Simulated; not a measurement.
## GaP: moving Ga off its site

GaP, F-43m, a = 5.450 Å (as given, not relaxed at this level: 2.5 GPa). The program: PBE, PAW, 420 eV, Γ-centred 6×6×6 mesh on 8 atoms, Gaussian smearing 0.05 eV; no spin polarisation.

```
CELL_PARAMETERS angstrom
5.45050 0.00000 0.00000
0.00000 -5.45050 0.00000
0.00000 0.00000 -5.45050
ATOMIC_POSITIONS crystal
Ga 0.00000 0.50000 0.50000
Ga 0.50000 0.00000 0.50000
Ga 0.50000 0.50000 0.00000
Ga 0.00000 0.00000 0.00000
P 0.75000 0.75000 0.75000
P 0.25000 0.25000 0.75000
P 0.25000 0.75000 0.25000
P 0.75000 0.25000 0.25000
```

Atom 1 (Ga) moves by x along the unit vector (0.707, -0.707, 0.000), with its periodic images; all else is held. y is the free energy of the cell over the start, F the force along the path summed over the moved atoms. Symmetry makes y even in x.

| x (Å) | y (meV) | F (eV/Å) |
| --- | --- | --- |
| -0.200 | ? | ? |
| -0.120 | 78.2 | 1.31 |
| -0.040 | 8.6 | 0.43 |
| 0.000 | 0.0 | 0.00 |
| 0.060 | 19.5 | -0.65 |
| 0.080 | 34.6 | -0.87 |
| 0.100 | 54.2 | -1.09 |
| 0.140 | 106.7 | -1.54 |
| 0.160 | 139.7 | -1.77 |
| 0.180 | 177.3 | -2.00 |

**Question.** Fit y = c2 x² + c4 x⁴ to the energies of the other rows, give the force constant, and predict energy and force of the missing row.

**Answer.** Least squares on the rows shown. y = 5397.4 x² + 2319.5 x⁴. The force constant is 2 c2 = 10.8 eV/Å², for the cell as given, at 2.5 GPa (for all images moving together, not for a lone atom). The force −dy/dx at the missing row is 2.23 eV/Å (computed 2.23). At x = -0.200 the fit asked for gives 219.6 meV. The run gave 219.6 meV, the same to the digits shown.

Timing: 10 of the runs behind this (PBE single point; inputs of 8 atoms) needed 7 to 35 s of wall time each (median 25 s), on 2 threads of Arm Neoverse V1. Launch command: `dft run input.yaml --threads 2 --pin off --max-ram 5120MiB --backend cpu --events-out ev --progress --plain --runs-dir out`. The hosts were shared with other jobs. The program was a development build.
